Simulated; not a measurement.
**CrClO: the effect of Hubbard term**

The system is CrClO.

```
Cr Cl O
1.0
     3.19008    0.00000    0.00000
     0.00000    3.86656    0.00000
     0.00000    0.00000    7.95246
Cr Cl O
2 2 2
Cartesian
  1.5950 1.9333 7.1092
  0.0000 0.0000 0.8433
  1.5950 0.0000 2.5335
  0.0000 1.9333 5.4190
  0.0000 1.9333 0.4150
  1.5950 0.0000 7.5375
```

The cell is a database's computed one.

Alike in all runs:

| Item | Value |
| --- | --- |
| Program | unnamed code |
| Task | band structure |
| Functional | PBEsol |
| Potentials or basis | built-in PAW |
| Cutoff | 420 eV (not typed: the program's choice for these potentials) |
| k mesh | 8 × 7 × 4 |
| Occupations | fermi-dirac, width 0.05 eV |
| Spin | collinear spin, ferromagnetic start |
| Starting moments | [3.0, 3.0, 0.0, 0.0, 0.0, 0.0] μB |
| Path | [["G", "X", "S", "Y", "G", "Z", "U", "R", "T", "Z"], ["Y", "T"], ["U", "X"], ["S", "R"]] |
| Points for each segment of the path | 14 |
| Hubbard projectors | ortho-atomic (the default) |
| Double counting | fll (the default) |

```tsv
Hubbard term	gap on the mesh (eV)	pressure (GPa)	largest force (eV/Å)
none	0.59	-2.6	0.25
Cr d U = 1 eV	0.92	-1.9	0.19
Cr d U = 2 eV	?	?	?
Cr d U = 3 eV	1.46	-0.3	0.07
Cr d U = 4 eV	1.65	0.5	0.05
Cr d U = 5 eV	1.80	1.3	0.10
Cr d U = 6 eV	1.91	2.1	0.18
Cr d U = 8 eV	2.04	3.9	0.35
```

Problem. What does the run with Hubbard term Cr d U = 2 eV give?

Solution. gap on the mesh 1.21 eV; pressure -1.1 GPa; largest force 0.12 eV/Å.

Worked out: A parabola through the other rows of the gap on the mesh, of slope 0.263 eV per eV there, gives 1.20 eV, against the run's 1.21. A straight line through the other rows of the pressure, of slope 0.809 GPa per eV, gives -1.1 GPa, against the run's -1.1. A parabola through the other rows of the largest force, of slope -0.0468 eV/Å per eV there, gives 0.11 eV/Å, against the run's 0.12.

Caveats: this functional lacks dispersion, which binds the layers, so the pressure and a relaxed spacing across them are unreliable; only a ferromagnetic start was run, and an antiferromagnetic order may lie lower in energy; the PAW data sets come from PBE, with cores solved anew for the run's functional, which leaves a small shift of forces and pressure; the magnetic or orbital state may not be the lowest (some runs).

A k mesh can miss the band edges.

Wall-clock times with 6 atoms in the input: PBEsol band structure, 66 s; PBEsol+U band structure (7 runs), 64 s to 3.5 min each. They ran on 2 threads of Intel Xeon Platinum 8259CL (Skylake/Cascade Lake). Launch command: `dft run input.yaml --threads 2 --pin off --max-ram 5632MiB --backend cpu --events-out ev --progress --plain --runs-dir out`. This isn't a like-for-like benchmark. The hosts were shared with other jobs. The program was a development build.
